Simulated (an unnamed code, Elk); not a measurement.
**Where the states of HfTc lie**

```xyz
2
Lattice="3.2700 0.0000 0.0000 0.0000 3.2700 0.0000 0.0000 0.0000 3.2700" Properties=species:S:1:pos:R:3 pbc="T T T"
Hf    0.0000    0.0000    0.0000
Tc    1.6350    1.6350    1.6350
```

Conventional cell: a = 3.270 Å, b = 3.270 Å, c = 3.270 Å, α = 90.00°, β = 90.00°, γ = 90.00°. Around Hf (atom 1) lie 8 Tc at 2.83 Å. Tc (atom 2) has 8 Hf at 2.83 Å as nearest neighbours.

The cell is COD entry 1523439, as deposited and not checked against the literature; nothing was relaxed.

Spin polarisation is left out, and whether a magnetic state lies lower isn't shown here.

Spin–orbit coupling is left out, though it moves levels of the heavy atoms by tenths of an eV or more.

The calculation used DFT, PBE, all-electron APW+lo, Dirac cores, scalar-relativistic bands (Elk 11.2.3 with local patches).

Numerical set-up: a Γ-centred 9×9×9 k mesh, Fermi–Dirac smearing of 0.0544 eV, R·Kmax = 8 on the mean sphere radius, lmax = 10, no spin polarisation; the unnamed code's LAPW agrees with Elk's plain run of this crystal in finding no gap (where the two part, Elk's levels and gaps are left out).

States per eV and cell, averaged over 0.4 eV, from -11.3 to 6.6 eV, with energies (bin centres) from the Fermi level; empty bins are left out. The partial columns, the largest 4 alone, are parts inside the muffin-tin spheres by angular momentum, or the part between the spheres (interstitial), summed over atoms of an element.

| E (eV) | total | Hf f | Tc d | interstitial | Hf d |
| --- | --- | --- | --- | --- | --- |
| -11.2 | 12.11 | 12.07 | 0.00 | 0.03 | 0.00 |
| -10.8 | 24.21 | 24.13 | 0.01 | 0.07 | 0.00 |
| -6.6 | 0.04 | 0.00 | 0.00 | 0.03 | 0.00 |
| -6.2 | 0.10 | 0.00 | 0.00 | 0.06 | 0.00 |
| -5.8 | 0.15 | 0.00 | 0.00 | 0.09 | 0.00 |
| -5.4 | 0.19 | 0.00 | 0.00 | 0.11 | 0.00 |
| -5.0 | 0.25 | 0.00 | 0.01 | 0.14 | 0.00 |
| -4.7 | 0.34 | 0.00 | 0.02 | 0.19 | 0.01 |
| -4.3 | 0.56 | 0.00 | 0.07 | 0.28 | 0.03 |
| -3.9 | 1.28 | 0.00 | 0.28 | 0.58 | 0.11 |
| -3.5 | 1.80 | 0.00 | 0.49 | 0.76 | 0.21 |
| -3.1 | 2.06 | 0.01 | 0.73 | 0.80 | 0.30 |
| -2.7 | 2.64 | 0.01 | 0.96 | 1.01 | 0.39 |
| -2.3 | 1.72 | 0.01 | 0.64 | 0.64 | 0.27 |
| -2.0 | 2.45 | 0.01 | 1.21 | 0.74 | 0.36 |
| -1.6 | 3.62 | 0.02 | 1.91 | 1.00 | 0.56 |
| -1.2 | 2.51 | 0.01 | 1.35 | 0.65 | 0.39 |
| -0.8 | 3.55 | 0.02 | 1.87 | 0.96 | 0.47 |
| -0.4 | 3.71 | 0.03 | 1.85 | 1.04 | 0.49 |
| 0.0 | 2.34 | 0.02 | 1.10 | 0.69 | 0.29 |
| 0.4 | 1.20 | 0.01 | 0.59 | 0.36 | 0.11 |
| 0.7 | 0.43 | 0.00 | 0.13 | 0.17 | 0.05 |
| 1.1 | 0.37 | 0.00 | 0.11 | 0.13 | 0.08 |
| 1.5 | 0.33 | 0.00 | 0.10 | 0.10 | 0.12 |
| 1.9 | 0.89 | 0.01 | 0.42 | 0.18 | 0.25 |
| 2.3 | 2.86 | 0.01 | 1.38 | 0.55 | 0.75 |
| 2.7 | 3.40 | 0.01 | 1.37 | 0.69 | 1.10 |
| 3.1 | 3.03 | 0.01 | 0.98 | 0.66 | 1.18 |
| 3.4 | 2.69 | 0.01 | 0.83 | 0.60 | 1.06 |
| 3.8 | 1.85 | 0.01 | 0.50 | 0.40 | 0.84 |
| 4.2 | 1.23 | 0.01 | 0.25 | 0.25 | 0.65 |
| 4.6 | 0.84 | 0.01 | 0.17 | 0.16 | 0.45 |
| 5.0 | 0.80 | 0.01 | 0.16 | 0.14 | 0.44 |
| 5.4 | 1.15 | 0.01 | 0.22 | 0.18 | 0.70 |
| 5.8 | 1.83 | 0.01 | 0.35 | 0.26 | 1.15 |
| 6.1 | 1.94 | 0.01 | 0.41 | 0.26 | 1.20 |
| 6.5 | 1.45 | 0.01 | 0.31 | 0.18 | 0.90 |

Problem. Which of the resolved shells contributes most within 0.3 eV of the Fermi level?

Solution. Tc d, with 48 % of all states there; Hf d follows with 12 %.

Problem. Where is the centre of the filled Hf f states between -15 eV and the top of the filled states?

Solution. -10.88 eV from the Fermi level.

Wall time with 2 atoms in the input: unnamed code, 79 s on one thread of AMD EPYC 7R43 (Zen 3). Time covers all that its run computed. Some hosts were shared, and the unnamed code was a development build.
